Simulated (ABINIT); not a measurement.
# HfPbO3 (Pm-3m) in ABINIT: G0W0 quasiparticle levels with PBEsol

Aim: the G0W0 quasiparticle levels of HfPbO3 with PBEsol.

All numbers are computed with ABINIT 10.8.3 (patched build); they aren't measurements. Logs are shortened: lines on timing, memory, paths and dates and some standing lists are left out, and cuts for length are marked. The log counts tension as positive stress, the text compression.

## 1. The structure

Symmetry: Pm-3m, No. 221, cubic system. The conventional cell has a = 4.155 Å, b = 4.155 Å, c = 4.155 Å, α = 90.00°, β = 90.00°, γ = 90.00°. Pb (site symmetry m-3m) has 12 O at 2.94 Å as nearest neighbours. Around Hf (site symmetry m-3m) lie 6 O at 2.08 Å. O (site symmetry 4/mmm) is surrounded by 2 Hf at 2.08 Å.

The cell comes from a database or a generator and needn't be the stable form of this composition.

## 2. G0W0 quasiparticle levels, PBEsol

run.abi reads:

```
ndtset 4

pp_dirpath "./"
pseudos "Pb.upf, Hf.upf, O.upf"

acell 3*1.0
rprim
     7.8527210061     0.0000000000     0.0000000000
     0.0000000000     7.8527210061     0.0000000000
     0.0000000000     0.0000000000     7.8527210061
ntypat 3
znucl 82 72 8
natom 5
typat 1 2 3 3 3
xred
            0.0            0.0            0.0
            1/2            1/2            1/2
            1/2            1/2            0.0
            1/2            0.0            1/2
            0.0            1/2            1/2

ecut 979.609905 eV

kptopt 1
ngkpt 4 4 4
nshiftk 1
shiftk 0.0 0.0 0.0
istwfk *1

ixc -116133

occopt 1

nstep 80
diemac 6.0

iomode 3
prteig 0
prtebands 0

nband1 22
tolvrs1 1.0e-12
prtden1 1
prtwf1 0

iscf2 -2
getden2 1
nband2 278
nbdbuf2 24
tolwfr2 1.0e-12
nstep2 120
prtden2 0

optdriver3 3
getwfk3 2
nband3 254
ecuteps3 8.1
ecutwfn3 22.0
inclvkb3 2
ppmodel3 1
gwcomp3 1
gwencomp3 2.0

optdriver4 4
getwfk4 2
nband4 254
ecuteps4 8.1
ecutsigx4 36.0
ecutwfn4 36.0
symsigma4 1
getscr4 3
ppmodel4 1
gw_qprange4 0
gwcomp4 1
gwencomp4 2.0
```

Potentials or basis: PseudoDojo NC SR PBEsol v0.4.1 standard.

Command:

```console
> mpirun --bind-to none -np 4 abinit run.abi > log 2>&1
```

run.abo:

```text
.Version 10.8.3 of ABINIT
 DATASET    1 : space group Pm -3 m (#221); Bravais cP (primitive cubic)
================================================================================
 Values of the parameters that define the memory need for DATASET  1.
     intxc =       0    ionmov =       0      iscf =       7    lmnmax =       8
     lnmax =       8     mgfft =      45  mpssoang =       4    mqgrid =    3001
     natom =       5  nloc_mem =       1    nspden =       1   nspinor =       1
    nsppol =       1      nsym =      48    n1xccc =    2501    ntypat =       3
    occopt =       1   xclevel =       2
       mpw =        5030          nfft =       91125          nkpt =          10
================================================================================
================================================================================
[... 25 lines left out ...]
 DATASET    4 : space group Pm -3 m (#221); Bravais cP (primitive cubic)
================================================================================
 Values of the parameters that define the memory need for DATASET  4.
     intxc =       0    ionmov =       0      iscf =       7    lmnmax =       8
     lnmax =       8     mgfft =      45  mpssoang =       4    mqgrid =    3001
     natom =       5  nloc_mem =       1    nspden =       1   nspinor =       1
    nsppol =       1      nsym =      48    n1xccc =    2501    ntypat =       3
    occopt =       1   xclevel =       2
       mpw =        5030          nfft =       91125          nkpt =          10
================================================================================
================================================================================

--------------------------------------------------------------------------------
------------- Echo of variables that govern the present computation ------------
--------------------------------------------------------------------------------
 -outvars: echo values of preprocessed input variables --------
            acell      1.0000000000E+00  1.0000000000E+00  1.0000000000E+00 Bohr
              amu      2.07200000E+02  1.78490000E+02  1.59994000E+01
           diemac      6.00000000E+00
             ecut1     3.60000000E+01 Hartree
             ecut2     3.60000000E+01 Hartree
             ecut3     2.20000000E+01 Hartree
             ecut4     3.60000000E+01 Hartree
          ecuteps1     0.00000000E+00 Hartree
          ecuteps2     0.00000000E+00 Hartree
          ecuteps3     8.10000000E+00 Hartree
          ecuteps4     8.10000000E+00 Hartree
         ecutsigx1     0.00000000E+00 Hartree
         ecutsigx2     0.00000000E+00 Hartree
         ecutsigx3     0.00000000E+00 Hartree
         ecutsigx4     3.60000000E+01 Hartree
          ecutwfn1     0.00000000E+00 Hartree
          ecutwfn2     0.00000000E+00 Hartree
          ecutwfn3     2.20000000E+01 Hartree
          ecutwfn4     3.60000000E+01 Hartree
           getden1          0
[... 4 lines left out ...]
           getscr2          0
           getscr3          0
           getscr4          3
           getwfk1          0
           getwfk2          0
           getwfk3          2
           getwfk4          2
           gwcomp1          0
           gwcomp2          0
           gwcomp3          1
           gwcomp4          1
             iscf1          7
             iscf2         -2
             iscf3          7
             iscf4          7
              ixc     -116133
           jdtset        1    2    3    4
         kptrlatt        4    0    0      0    4    0      0    0    4
          kptrlen      3.14108840E+01
            natom           5
            nband1         22
            nband2        278
            nband3        254
            nband4        254
           nbdbuf1          0
           nbdbuf2         24
           nbdbuf3          0
           nbdbuf4          0
           ndtset           4
            ngfft1         45      45      45
            ngfft2         45      45      45
            ngfft3         36      36      36
            ngfft4         45      45      45
             nkpt          10
           npweps1          0
           npweps2          0
           npweps3        515
           npweps4        515
          npwsigx1          0
          npwsigx2          0
          npwsigx3          0
          npwsigx4       4945
            nstep1         80
            nstep2        120
            nstep3         80
            nstep4         80
             nsym          48
           ntypat           3
        optdriver1          0
        optdriver2          0
        optdriver3          3
        optdriver4          4
           prtden1          1
           prtden2          0
           prtden3          1
           prtden4          1
        prtebands           0
           prteig           0
            prtwf1          0
            prtwf2          1
            prtwf3          1
            prtwf4          1
            rprim      7.8527210061E+00  0.0000000000E+00  0.0000000000E+00
                       0.0000000000E+00  7.8527210061E+00  0.0000000000E+00
                       0.0000000000E+00  0.0000000000E+00  7.8527210061E+00
          spgroup         221
           tolvrs1     1.00000000E-12
           tolvrs2     0.00000000E+00
[... 593 lines left out ...]
 Incorporated in ABINIT by V. Olevano, G.-M. Rignanese, and M. Torrent.

 Real(R)+Recip(G) space primitive vectors, cartesian coordinates (Bohr,Bohr^-1):
 R(1)=  7.8527210  0.0000000  0.0000000  G(1)=  0.1273444  0.0000000  0.0000000
 R(2)=  0.0000000  7.8527210  0.0000000  G(2)=  0.0000000  0.1273444  0.0000000
 R(3)=  0.0000000  0.0000000  7.8527210  G(3)=  0.0000000  0.0000000  0.1273444
 Unit cell volume ucvol=  4.8423982E+02 bohr^3
 Angles (23,13,12)=  9.00000000E+01  9.00000000E+01  9.00000000E+01 degrees
[... 12 lines left out ...]
- pspini: atom type   3  psp file is ./O.upf
   8.00000   6.00000  180301                  znucl, zion, pspdat
12 -116133 2 -1 936                           pspcod,pspxc,lmax,lloc,mmax
     nproj     2     2     1     0

--------------------------------------------------------------------------------

 ==== K-mesh for the wavefunctions ====
 Number of points in the irreducible wedge :    10
 Reduced coordinates and weights :

     1)     0.00000000E+00  0.00000000E+00  0.00000000E+00       0.01563
     2)     2.50000000E-01  0.00000000E+00  0.00000000E+00       0.09375
     3)     5.00000000E-01  0.00000000E+00  0.00000000E+00       0.04688
     4)     2.50000000E-01  2.50000000E-01  0.00000000E+00       0.18750
     5)     5.00000000E-01  2.50000000E-01  0.00000000E+00       0.18750
     6)     5.00000000E-01  5.00000000E-01  0.00000000E+00       0.04688
     7)     2.50000000E-01  2.50000000E-01  2.50000000E-01       0.12500
     8)     5.00000000E-01  2.50000000E-01  2.50000000E-01       0.18750
     9)     5.00000000E-01  5.00000000E-01  2.50000000E-01       0.09375
    10)     5.00000000E-01  5.00000000E-01  5.00000000E-01       0.01563

 Together with 48 symmetry operations and time-reversal symmetry
 yields    64 points in the full Brillouin Zone.

 ==== Q-mesh for screening function ====
 Number of points in the irreducible wedge :    10
 Reduced coordinates and weights :

     1)     0.00000000E+00  0.00000000E+00  0.00000000E+00       0.01563
     2)     2.50000000E-01  0.00000000E+00  0.00000000E+00       0.09375
     3)     5.00000000E-01  0.00000000E+00  0.00000000E+00       0.04688
     4)     2.50000000E-01  2.50000000E-01  0.00000000E+00       0.18750
     5)     5.00000000E-01  2.50000000E-01  0.00000000E+00       0.18750
     6)     5.00000000E-01  5.00000000E-01  0.00000000E+00       0.04688
     7)     2.50000000E-01  2.50000000E-01  2.50000000E-01       0.12500
     8)     5.00000000E-01  2.50000000E-01  2.50000000E-01       0.18750
     9)     5.00000000E-01  5.00000000E-01  2.50000000E-01       0.09375
    10)     5.00000000E-01  5.00000000E-01  5.00000000E-01       0.01563

 Together with 48 symmetry operations and time-reversal symmetry
 yields    64 points in the full Brillouin Zone.

 vcoul_init : cutoff-mode = AUXILIARY_FUNCTION
 q-points for optical limit:   1
     1)      0.000010    0.000020    0.000030
 setmesh: FFT mesh size selected  =    45x   45x   45
          total number of points  =        91125

 Number of electrons calculated from density =   44.0000; Expected =   44.0000
 average of density, n =  0.090864
 r_s =    1.3799
 omega_plasma =   29.0771 [eV]

 === KS Band Gaps ===
  >>>> For spin  1
   Minimum direct gap =   2.3791 [eV], located at k-point      :   0.5000  0.0000  0.0000
   Fundamental gap    =   2.3213 [eV], Top of valence bands at :   0.5000  0.5000  0.0000
                                       Bottom of conduction at :   0.5000  0.0000  0.0000
 SIGMA fundamental parameters:
 PLASMON POLE MODEL  1
 number of plane-waves for SigmaX                 4945
 number of plane-waves for SigmaC and W            515
 number of plane-waves for wavefunctions          4945
 number of bands                                   254
 number of independent spin polarizations            1
 number of spinorial components                      1
 number of k-points in IBZ                          10
 number of q-points in IBZ                          10
 number of symmetry operations                      48
 number of k-points in BZ                           64
 number of q-points in BZ                           64
 number of frequencies for dSigma/dE                 9
 frequency step for dSigma/dE [eV]                0.25
 number of omega for Sigma on real axis              0
 max omega for Sigma on real axis  [eV]           0.00
 zcut for avoiding poles [eV]                     0.10

 EPSILON^-1 parameters (SCR file):
 dimension of the eps^-1 matrix on file            515
 dimension of the eps^-1 matrix used               515
 number of plane-waves for wavefunctions          2373
 number of bands                                   254
 number of q-points in IBZ                          10
 number of frequencies                               2
 number of real frequencies                          1
 number of imag frequencies                          1

 matrix elements of self-energy operator (all in [eV])

 Perturbative Calculation

--- !SelfEnergy_ee
iteration_state: {dtset: 4, }
kpoint     : [   0.500,    0.500,    0.000, ]
spin       : 1
KS_gap     :    4.304
QP_gap     :    4.833
Delta_QP_KS:    0.528
data: !SigmaeeData |
     Band     E0 <VxcDFT>   SigX SigC(E0)      Z dSigC/dE  Sig(E)    E-E0       E
       22   4.823 -19.582 -24.536   4.170   0.764  -0.309 -20.181  -0.599   4.224
       23   9.127 -10.574  -6.991  -3.668   0.838  -0.193 -10.645  -0.071   9.057
...

--- !SelfEnergy_ee
iteration_state: {dtset: 4, }
kpoint     : [   0.500,    0.000,    0.000, ]
spin       : 1
KS_gap     :    2.379
QP_gap     :    3.045
Delta_QP_KS:    0.666
data: !SigmaeeData |
     Band     E0 <VxcDFT>   SigX SigC(E0)      Z dSigC/dE  Sig(E)    E-E0       E
       22   4.765 -18.789 -22.805   3.076   0.777  -0.286 -19.520  -0.731   4.034
       23   7.144 -11.162  -7.994  -3.245   0.836  -0.196 -11.227  -0.065   7.079
...

== END DATASET(S) ==============================================================
================================================================================

 -outvars: echo values of variables after computation  --------
            acell      1.0000000000E+00  1.0000000000E+00  1.0000000000E+00 Bohr
           etotal1    -1.7632985930E+02
           etotal3     0.0000000000E+00
           etotal4     0.0000000000E+00
            fcart1    -0.0000000000E+00 -0.0000000000E+00 -0.0000000000E+00
                      -0.0000000000E+00 -0.0000000000E+00 -0.0000000000E+00
                      -0.0000000000E+00 -0.0000000000E+00 -0.0000000000E+00
                      -0.0000000000E+00 -0.0000000000E+00 -0.0000000000E+00
                      -0.0000000000E+00 -0.0000000000E+00 -0.0000000000E+00
            fcart3     0.0000000000E+00  0.0000000000E+00  0.0000000000E+00
                       0.0000000000E+00  0.0000000000E+00  0.0000000000E+00
                       0.0000000000E+00  0.0000000000E+00  0.0000000000E+00
                       0.0000000000E+00  0.0000000000E+00  0.0000000000E+00
                       0.0000000000E+00  0.0000000000E+00  0.0000000000E+00
            fcart4     0.0000000000E+00  0.0000000000E+00  0.0000000000E+00
                       0.0000000000E+00  0.0000000000E+00  0.0000000000E+00
                       0.0000000000E+00  0.0000000000E+00  0.0000000000E+00
                       0.0000000000E+00  0.0000000000E+00  0.0000000000E+00
                       0.0000000000E+00  0.0000000000E+00  0.0000000000E+00
            rprim      7.8527210061E+00  0.0000000000E+00  0.0000000000E+00
                       0.0000000000E+00  7.8527210061E+00  0.0000000000E+00
                       0.0000000000E+00  0.0000000000E+00  7.8527210061E+00
           strten1     2.2188751423E-04  2.2188751423E-04  2.2188751423E-04
                       0.0000000000E+00  0.0000000000E+00  0.0000000000E+00
           strten3     0.0000000000E+00  0.0000000000E+00  0.0000000000E+00
                       0.0000000000E+00  0.0000000000E+00  0.0000000000E+00
           strten4     0.0000000000E+00  0.0000000000E+00  0.0000000000E+00
                       0.0000000000E+00  0.0000000000E+00  0.0000000000E+00
           xangst      0.0000000000E+00  0.0000000000E+00  0.0000000000E+00
                       2.0777404986E+00  2.0777404986E+00  2.0777404986E+00
                       2.0777404986E+00  2.0777404986E+00  0.0000000000E+00
                       2.0777404986E+00  0.0000000000E+00  2.0777404986E+00
                       0.0000000000E+00  2.0777404986E+00  2.0777404986E+00
             xred      0.0000000000E+00  0.0000000000E+00  0.0000000000E+00
                       5.0000000000E-01  5.0000000000E-01  5.0000000000E-01
                       5.0000000000E-01  5.0000000000E-01  0.0000000000E+00
                       5.0000000000E-01  0.0000000000E+00  5.0000000000E-01
                       0.0000000000E+00  5.0000000000E-01  5.0000000000E-01
 Calculation completed.
```

Wall time 14 min (4 MPI ranks of Arm Neoverse V1, shared host); peak memory 2.6 GiB.

Results:

```
Band gap on the k mesh, mean-field level : 2.32 eV, indirect (least direct gap 2.38 eV)
Quasiparticle gap                        : 2.85 eV
Least direct quasiparticle gap           : 3.04 eV
```

Quasiparticle levels (energies in eV):
```
              k  band   e ks      vxc  sigma x  sigma c      z   e qp
[0.5, 0.5, 0.0]    22  4.823  -19.582  -24.536     4.17  0.764  4.224
[0.5, 0.5, 0.0]    23  9.127  -10.574   -6.991   -3.668  0.838  9.057
[0.5, 0.0, 0.0]    22  4.765  -18.789  -22.805    3.076  0.777  4.034
[0.5, 0.0, 0.0]    23  7.144  -11.162   -7.994   -3.245  0.836  7.079
```

Caveat: bands and screening cutoff are small, so the values aren't converged; a filled d shell is in the valence without the s and p states of its shell, which makes GW gaps too small, often by several tenths of an eV; spin-orbit coupling is left out, which as a rule narrows the gap of such compounds by several tenths of an eV. A k mesh can miss the band edges.
